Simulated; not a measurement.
The elements of this relaxed crystal are hidden behind letters.

```
lattice vectors (Å)
   3.9993    0.0000    0.0000
  -1.9996    3.4635    0.0000
   0.0000    0.0000    5.0080
fractional positions
X 0.6667 0.3333 0.2500
X 0.0000 0.0000 0.5000
X 0.0000 0.0000 0.0000
X 0.3333 0.6667 0.7500
Z 0.3333 0.6667 0.2500
Z 0.6667 0.3333 0.7500
```

Computed with DFT PBE, scalar-relativistic, plane waves, PAW. Cutoff 420 eV, Γ-centred 12×12×8 mesh (6-atom cell), Gaussian smearing of 0.10 eV, collinear spin.

```
Space group                                : P6_3/mmc (No. 194)
Conventional cell                          : a = 3.999 Å, c = 5.008 Å
Volume per atom                            : 11.56 Å³
Density                                    : 9.12 g/cm³
Formation energy                           : −0.07 eV/atom
Gap on the 12×12×8 mesh of the 6-atom cell : 0 eV (a metal)
Net moment per atom                        : 0.00 μB
```

Energies are uncorrected and count from the elements' standard states at the same level.

**Question.** X is a d-block element of period 4 and Z is a p-block element of period 4. Which elements are they?

**Answer.** X = Co, Z = Ge, so the formula is Co2Ge, here in the Ni2In type. Density times volume gives a mean mass of 9.12 × 11.56/1.6605 = 63.5 u per atom, and this set has 63.5 u. Co on a site of symmetry -6m2 is surrounded by 3 Ge at 2.31 Å, 2 Ge at 2.50 Å and 6 Co at 2.63 Å; Co on a site of symmetry -3m has 8 Co at 2.50–2.63 Å and 6 Ge at 2.63 Å; Ge has 3 Co at 2.31 Å and 8 Co at 2.50–2.63 Å. Other sets within the hints have nearly the same mass, so mass alone doesn't settle it; this one was computed.

A structure relaxed within its symmetry needn't be a true minimum.

Wall time of the runs with 6 atoms in the input, where recorded: PBE single point, 64 s; PBE cell relaxation, 8.7 min. They ran on one thread of AMD EPYC 7R43 (Zen 3). Launch command: `dft run input.yaml --threads 1 --pin off --max-ram 2560MiB --backend cpu --events-out ev --progress --plain --runs-dir out`. The times give a sense of scale, and aren't a controlled comparison. The hosts were shared with other jobs. The program was a development build.
